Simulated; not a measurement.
## YSb: the effect of functional

YSb:

```
CELL_PARAMETERS angstrom
0.00000 3.07423 3.07423
3.07423 0.00000 3.07423
3.07423 3.07423 0.00000
ATOMIC_POSITIONS crystal
Sb 0.00000 0.00000 0.00000
Y 0.50000 0.50000 0.50000
```

The cell isn't the ideal one: volume scaled by 0.98.

Alike in all runs:

```yaml
Program: an electronic-structure code
Task: single point
Potentials_or_basis: built-in PAW
k_mesh: 8 × 8 × 8
Occupations: fermi-dirac, width 0.05 eV
Spin: no spin polarisation
```

```csv
functional,cutoff,pressure (GPa)
LDA,420 eV (not typed: the program's choice for these potentials),?
PBEsol,420 eV (not typed: the program's choice for these potentials),-0.9
r2SCAN,500 eV (not typed: the program's choice for these potentials),2.0
```

**Question.** What does the run with functional LDA give?

**Answer.** Pressure -2.7 GPa.

Caveats: the PAW data sets come from PBE, with cores solved anew for the run's functional, which leaves a small shift of forces and pressure.

Timing: 3 timed runs behind this (inputs of 2 atoms) took 0.57 to 3.5 s of wall time each, on 1 to 2 threads of Intel Xeon 6975P-C (Granite Rapids) or Intel Xeon at 2.3 GHz. The hosts were shared, so the times are rough. The program was a development build.
